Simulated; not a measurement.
SnS2 (Berndtite-2T):

```
CELL_PARAMETERS angstrom
3.63900 0.00000 0.00000
-1.81950 3.15147 0.00000
0.00000 0.00000 5.86800
ATOMIC_POSITIONS crystal
Sn 0.00000 0.00000 0.00000
S 0.66667 0.33333 0.75000
S 0.33333 0.66667 0.25000
```

Base run:

```yaml
Program: an electronic-structure code
Functional: r2SCAN
Potentials_or_basis: built-in PAW
Cutoff: "500 eV (not typed: the program's choice for these potentials)"
k_mesh: 6 × 6 × 4
Occupations: fermi-dirac, width 0.05 eV
Spin: spin-orbit coupling, no magnetisation
```

Its results: band gap on the k mesh 1.78 eV, indirect (least direct gap 2.28 eV); pressure 2.1 GPa; largest force 0.027 eV/Å.

Q: The run is repeated on the same cell with these changes: functional from r2SCAN to LDA; cutoff from 500 eV (not typed: the program's choice for these potentials) to 420 eV (not typed: the program's choice for these potentials). What comes out?

A: Band gap on the k mesh 1.28 eV, indirect (least direct gap 1.72 eV); pressure -0.7 GPa; largest force 0.007 eV/Å.

r2SCAN gives the wider gap, since meta-GGAs in the generalised Kohn-Sham scheme recover part of the derivative discontinuity.

Caveats: the PAW data sets come from PBE, with cores solved anew for the run's functional, which leaves a small shift of forces and pressure.

A k mesh can miss the band edges.

Wall times with 3 atoms in the input: LDA band structure with spin-orbit coupling, 54 s; r2SCAN band structure with spin-orbit coupling, 97 s. They ran on 2 threads of Intel Xeon at 2.5 GHz (Skylake/Cascade Lake). Each time covers all that its run computed. The hosts were shared with other jobs. The program was a development build.
